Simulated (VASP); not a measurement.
# ENCUT (eV) for one kind of calculation, how far the need varies

VASP 6.6.1, energy and pressure at two fixed cells. Wanted: energy difference within 1 meV/atom; pressure within 0.1 GPa; forces within 0.005 eV/Å; gap on the mesh within 0.01 eV.

Each entry is the loosest tested value from which on all tighter ones lie within half of the tolerance of the tightest run of that material's series.

| Material | Functional | Energy difference: ENCUT (eV) | Pressure: ENCUT (eV) | Forces: ENCUT (eV) | Gap on the mesh: ENCUT (eV) |
|---|---|---|---|---|---|
| AlN (P1) | vdW-DF-cx | 400 | 900 | 450 | 450 |
| ZnO (P1) | optPBE exchange with PBE correlation | 400 | 900 | 520 | 400 |
| GaAs (R3m) | rSCAN | 400 | 700 | 700 | ≤ 300 |
| BN (R3m) | optPBE-vdW | 450 | 900 | 520 | 450 |
| GaN (R3m) | BLYP | 450 | 900 | 350 | 450 |
| ZnSe (R3m) | SCAN+rVV10 | 600 | 800 | 800 | 600 |
| C (R-3m) | LDA (VWN5) | 700 | > 1000 | 800 | 450 |
| C (R-3m) | revTPSS | 700 | > 1000 | 800 | 450 |

A ≤ means that even the loosest run tried was enough; a > means that the value before the tightest run was still off, so the need isn't settled.

Space groups are those of the cells as run; some cells were distorted on purpose.

Run times: 8 timed runs behind this (inputs of 2 to 4 atoms) took 4.8 min to 2.1 h of wall time each (median 28 min), on 2 to 4 MPI ranks of various AMD EPYC and Intel Xeon processors. Among them: BLYP relaxation, 16 min on 2 MPI ranks; SCAN+rVV10 relaxation, 2.1 h on 4 MPI ranks. The times give a sense of scale, and aren't a controlled comparison. The hosts were shared, so the times are rough.
